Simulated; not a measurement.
Crystal: LuNiC2.

```
Lu Ni C
1.0
     3.44770    0.00000    0.00000
     0.00000    2.22836    2.95700
     0.00000   -2.22836    2.95700
Lu Ni C
1 1 2
Direct
  0.00000 0.99823 0.99823
  0.50000 0.38891 0.38891
  0.50000 0.54479 0.85307
  0.50000 0.85307 0.54479
```

The cell is a database's computed one.

Base run:

| Item | Value |
| --- | --- |
| Program | unnamed code |
| Functional | PBEsol |
| Potentials or basis | built-in PAW |
| Cutoff | 420 eV (not typed: the program's choice for these potentials) |
| k mesh | 7 × 6 × 6 |
| Occupations | fermi-dirac, width 0.05 eV |
| Spin | collinear spin, ferromagnetic start |
| Starting moments | [0.0, 2.0, 0.0, 0.0] μB |
| Fixed moment | 2 μB |

Its results: pressure 2.9 GPa; site moments Lu +0.20; Ni +0.79; C +0.10 μB; largest force 1.209 eV/Å.

The run is repeated on the same cell with these changes: fixed moment from 2 μB to 1.2 μB; moments at the start from [0.0, 2.0, 0.0, 0.0] to [0.0, 1.2, 0.0, 0.0]. What comes out?

Pressure -0.4 GPa; site moments Lu +0.14; Ni +0.46; C +0.05 μB; largest force 0.503 eV/Å.

Caveats: the total moment is fixed, so each spin has its own Fermi level; the PAW data sets come from PBE, with cores solved anew for the run's functional, which leaves a small shift of forces and pressure; the thresholds are loose for stress; forces of over 1 eV/Å show positions far from the minimum, so gaps and moduli don't describe the material at rest (some runs).

Time and hardware: of two timed runs behind this (PBEsol single point; inputs of 4 atoms), the shorter needed 5.1 s of wall time and the longer 5.6 s, on 2 threads of AMD EPYC 9R45 (Zen 5). Launch command: `dft run input.yaml --threads 2 --pin off --max-ram 5632MiB --backend cpu --events-out ev --progress --plain --runs-dir out`. The hosts were shared with other jobs. The program was a development build.
